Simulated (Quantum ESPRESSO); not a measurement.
Crystal: GaNi.

```
Ga Ni
1.0
     2.88600    0.00000    0.00000
     0.00000    2.88600    0.00000
     0.00000    0.00000    2.88600
Ga Ni
1 1
Cartesian
  0.0000 0.0000 0.0000
  1.4430 1.4430 1.4430
```

```yaml
Program: Quantum ESPRESSO 7.5
Task: single point
Functional: PBE
Potentials_or_basis: SSSP 1.3 efficiency PBE
Cutoff: 952 eV
Density_cutoff: 7619 eV
k_mesh: 9 × 9 × 9
Occupations: fermi-dirac, width 0.05 eV
Spin: collinear spin, ferromagnetic start
Starting_moments: "[0.0, 1.0] μB"
```

On this cell: pressure 5.6 GPa; largest force zero by symmetry; net moment 0.00 μB per cell; band gap on the k mesh none (metal or under the smearing width).

The same run follows on a disturbed copy (atoms moved at random, drawn with an rms of 0.05 Å):

```
CELL_PARAMETERS angstrom
2.88600 0.00000 0.00000
0.00000 2.88600 0.00000
0.00000 0.00000 2.88600
ATOMIC_POSITIONS crystal
Ga 0.99218 0.00288 0.00047
Ni 0.51517 0.50223 0.50750
```

Question: What does the disturbed cell give?

Answer: The energy (extrapolated to zero smearing) moves by +6.6 meV/atom; pressure 6.0 GPa; largest force 0.383 eV/Å; net moment 0.00 μB per cell; band gap on the k mesh none (metal or under the smearing width).

Forces in eV/Å, atoms in the order of the input:
```
Ga   0.366 -0.011  0.114
Ni  -0.366  0.011 -0.114
```

Stress tensor (GPa, compression positive):
```
 5.76 -0.02  0.23
-0.02  6.08 -0.01
 0.23 -0.01  6.05
```

Timing: of two timed runs behind this (PBE single point; inputs of 2 atoms), the shorter took 86 s of wall time and the longer 9.6 min, on 2 MPI ranks of Arm Neoverse V1. Launch command: `OMP_NUM_THREADS=1 mpirun -n 2 pw.x -nk 2 -in pw.in > pw.out`. The hosts were shared, so the times are rough.
